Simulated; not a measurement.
## MnNi: changes ranked by their effect on the spin moment of the cell

```
CELL_PARAMETERS angstrom
2.98000 0.00000 0.00000
0.00000 2.98000 0.00000
0.00000 0.00000 2.98000
ATOMIC_POSITIONS crystal
Mn 0.00000 0.00000 0.00000
Ni 0.50000 0.50000 0.50000
```

Atom numbers follow the list: Mn1, Ni2.

The geometry is COD entry 1523523, unchecked; take it as a test cell.

The magnetic state is the one reached from the start moments; no search over orders was made, so it needn't be the ground state.

These are results of DFT, PBE, all-electron LAPW, scalar-relativistic, not measurements.

Sampling and basis: a Γ-centred 14×14×14 k mesh, Fermi–Dirac smearing of 0.08 eV, basis error target 0.5 meV/atom, spin-polarised from start moments Mn1 4, Ni2 1.5 μB.

In this reference run the spin moment of the cell is 4.48 μB. Each change below is made alone, on the same k mesh, with fractional coordinates held unless an atom is moved; x, y and z are the Cartesian axes. Moments of metals move by some hundredths of a μB with the k mesh.

Q: Order the changes by the shift of the spin moment of the cell, most negative first.
A. x and y strained by -3 %, z held
B. volume scaled by 1.05
C. functional r2scan
D. spin-orbit coupling on

A: A (-0.09 μB), D (-0.01 μB), B (+0.06 μB), C (+0.39 μB).

Cost: 5 timed runs behind this (inputs of 2 atoms) needed 82 s to 15 min of wall time each (median 2.3 min), on one thread (processor not recorded). The program was a development build.
